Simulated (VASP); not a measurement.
TaS2:

```
CELL_PARAMETERS angstrom
3.33852 0.00000 0.00000
-1.66926 2.89124 0.00000
0.00000 0.00000 12.55107
ATOMIC_POSITIONS crystal
Ta 0.00000 0.00000 0.75000
Ta 0.00000 0.00000 0.25000
S 0.33333 0.66667 0.37347
S 0.66667 0.33333 0.87347
S 0.66667 0.33333 0.62653
S 0.33333 0.66667 0.12653
```

The cell is a database's computed one.

```yaml
Program: VASP 6.6.1
Task: relaxation of cell and atoms
Functional: PBE
Dispersion: D3(BJ)
Potentials_or_basis: VASP PAW PBE potentials, release 64 (Ta_pv, S)
Cutoff: 600 eV
k_mesh: 9 × 9 × 3
Occupations: fermi-dirac, width 0.05 eV
Spin: no spin polarisation
```

At the start: pressure -1.8 GPa; volume 20.19 Å³/atom.

Task: Where does the relaxation end?

Result: Over 14 steps the energy falls by 16.4 meV/atom and the volume is 18.43 Å³/atom (-8.7 %); space group P6_3/mmc (No. 194, to 0.05 Å).

Step by step:
| step | energy change (eV) | largest force (eV/Å) | pressure (GPa) | volume (Å³) |
| --- | --- | --- | --- | --- |
| 1 | 0.0000 | 0.2091 | -1.79 | 121.15 |
| 2 | -0.0182 | 0.4037 | 1.61 | 117.24 |
| 3 | -0.0223 | 0.3437 | 0.56 | 118.39 |
| 4 | -0.0326 | 0.0100 | -0.62 | 117.94 |
| 5 | -0.0330 | 0.0429 | -0.43 | 118.01 |
| 6 | -0.0487 | 0.0458 | -0.39 | 116.89 |
| 7 | -0.0855 | 0.0608 | -0.06 | 113.55 |
| 8 | -0.0722 | 0.0638 | 1.44 | 106.85 |
| 9 | -0.0961 | 0.1283 | 0.64 | 111.06 |
| 10 | -0.0964 | 0.1260 | 0.75 | 110.41 |
| 11 | -0.0682 | 0.4736 | -2.88 | 110.95 |
| 12 | -0.0980 | 0.0128 | 0.04 | 110.51 |
| 13 | -0.0980 | 0.0089 | 0.04 | 110.51 |
| 14 | -0.0982 | 0.0045 | 0.06 | 110.58 |

Final structure:
```
Ta S
1.0
     3.29964    0.00000    0.00000
    -1.64982    2.85757    0.00000
     0.00000    0.00000   11.72745
Ta S
2 4
Direct
  0.00000 0.00000 0.75000
  0.00000 0.00000 0.25000
  0.33333 0.66667 0.38357
  0.66667 0.33333 0.88357
  0.66667 0.33333 0.61643
  0.33333 0.66667 0.11643
```

The PBE+D3(BJ) cell relaxation behind this (6 atoms in its input) took 10 min (wall time) on one MPI rank of Intel Xeon Platinum 8559C (Emerald Rapids). Launch command: `mpirun -np 1 vasp_std > vasp.out`. The host was shared, so the time is rough.
